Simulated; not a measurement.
Crystal: MgSe.

```xyz
2
Lattice="0.0000 2.7255 2.7255 2.7255 0.0000 2.7255 2.7255 2.7255 0.0000" Properties=species:S:1:pos:R:3 pbc="T T T"
Se    2.7255    2.7255    2.7255
Mg    0.0000    0.0000    0.0000
```

Base run:

```yaml
Program: an electronic-structure code
Functional: PBEsol
Potentials_or_basis: all-electron LAPW, scalar-relativistic
Cutoff: 192 eV (chosen from the basis error)
Basis_error_allowed: 0.001 eV/atom
k_mesh: 8 × 8 × 8
Occupations: fermi-dirac, width 0.05 eV
Spin: no spin polarisation
```

Its results: band gap on the k mesh 1.77 eV, indirect (least direct gap 2.50 eV); pressure -0.1 GPa.

Task: The run is repeated on the same cell with these changes: functional from PBEsol to r2SCAN. What comes out?

Result: Band gap on the k mesh 2.50 eV, indirect (least direct gap 3.53 eV); pressure 0.8 GPa.

r2SCAN gives the wider gap, since meta-GGAs in the generalised Kohn-Sham scheme recover part of the derivative discontinuity.

Wall time of the runs with 2 atoms in the input: PBEsol band structure, 6.9 s; r2SCAN band structure, 8.4 s. They ran on one thread of Arm Neoverse V1. This isn't a like-for-like benchmark. The hosts were shared with other jobs. The program was a development build.
